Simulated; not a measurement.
ZnGeAs2:

```xyz
8
Lattice="-2.8350 2.8350 5.5750 2.8350 -2.8350 5.5750 2.8350 2.8350 -5.5750" Properties=species:S:1:pos:R:3 pbc="T T T"
As    1.4175   -1.3381    4.1813
As    1.3381    1.4175    6.9688
As    1.4175    4.1731   -1.3937
As    1.4969    1.4175    1.3938
Ge    2.8350    0.0000    2.7875
Ge    0.0000    0.0000    5.5750
Zn    0.0000    2.8350    2.7875
Zn    0.0000    0.0000    0.0000
```

Base run:

- Program: an electronic-structure code
- Functional: PBEsol
- Potentials or basis: built-in PAW
- Cutoff: 420 eV
- Density cutoff: 1680 eV
- k mesh: 7 × 7 × 7
- Occupations: fermi-dirac, width 0.05 eV
- Spin: no spin polarisation

Its results: band gap on the k mesh 0.27 eV, direct; pressure 0.5 GPa; largest force 0.871 eV/Å.

**Question.** After a change of settings the same cell gave: band gap on the k mesh 0.13 eV, direct; pressure -1.6 GPa; largest force 0.881 eV/Å. Which change was it?
A. functional from PBEsol to LDA
B. k mesh from 7 × 7 × 7 to 6 × 6 × 6; occupations from fermi-dirac, width 0.05 eV to fixed; potential files from those of the base run to others of the same set
C. functional from PBEsol to r2SCAN; cutoff from 420 eV to 500 eV; density cutoff from 1680 eV to 2000 eV

**Answer.** A.

LDA binds more tightly than PBEsol, so the same cell stands under less pressure.

Caveats: the PAW data sets come from PBE, with cores solved anew for the run's functional, which leaves a small shift of forces and pressure.

Not every run made on this cell is shown here.

Wall time of the runs with 8 atoms in the input: PBEsol band structure (2 runs), 15 to 57 s each on 2 to 4 threads; LDA band structure, 67 s on 4 threads; r2SCAN band structure, 91 s on 4 threads. They ran on various AMD EPYC and Arm Neoverse processors. Each time covers all that its run computed. The hosts were shared, so the times are rough. The program was a development build.
